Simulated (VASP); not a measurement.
**Ti2AlN: single point with PBE**

Ti2AlN:

```xyz
8
Lattice="2.9941 0.0000 0.0000 -1.4971 2.5930 0.0000 0.0000 0.0000 13.6371" Properties=species:S:1:pos:R:3 pbc="T T T"
Ti    0.0000    1.7286    1.1625
Ti    1.4971    0.8643    7.9811
Ti    1.4971    0.8643   12.4746
Ti    0.0000    1.7286    5.6560
Al    0.0000    1.7286   10.2278
Al    1.4971    0.8643    3.4093
N     0.0000    0.0000    0.0000
N     0.0000    0.0000    6.8186
```

The cell comes from a database or a generator and needn't be the stable form of this composition.

| Item | Value |
| --- | --- |
| Program | VASP 6.6.1 |
| Task | single point |
| Functional | PBE |
| Potentials or basis | VASP PAW PBE potentials, release 64 (Ti_sv, Al, N) |
| Cutoff | 520 eV |
| k mesh | 15 × 15 × 4 |
| Occupations | gaussian, width 0.1 eV |
| Spin | no spin polarisation |
| Dipole correction | no |
| Further INCAR settings | ALGO = Fast; EDIFF = 1e-06; NBANDS = 42 |

The pressure is 0.3 GPa. The largest force is 0.037 eV/Å and the band gap on the k mesh is none (metal or under the smearing width).

Forces on the atoms (eV/Å):
```
Ti   0.000  0.000  0.037
Ti   0.000  0.000  0.037
Ti   0.000  0.000 -0.037
Ti   0.000  0.000 -0.037
Al   0.000  0.000  0.000
Al   0.000  0.000  0.000
N    0.000  0.000  0.000
N    0.000  0.000  0.000
```

Levels at points of the mesh, in eV from the Fermi level:
| k point | band 29 | band 30 | band 31 | band 32 | band 33 | band 34 | band 35 | band 36 |
| --- | --- | --- | --- | --- | --- | --- | --- | --- |
| (0.00, 0.00, 0.00) | -0.52 | 0.02 | 0.43 | 0.44 | 0.45 | 0.45 | 1.40 | 1.40 |
| (0.00, 0.00, 0.50) | -0.19 | -0.19 | 0.44 | 0.44 | 0.44 | 0.44 | 1.42 | 1.42 |

It took 31 min on 1 thread of Intel(R) Xeon(R) Platinum 8259CL CPU @ 2.50GHz (Skylake/Cascade Lake), on a shared host, peak memory 0.45 GiB.
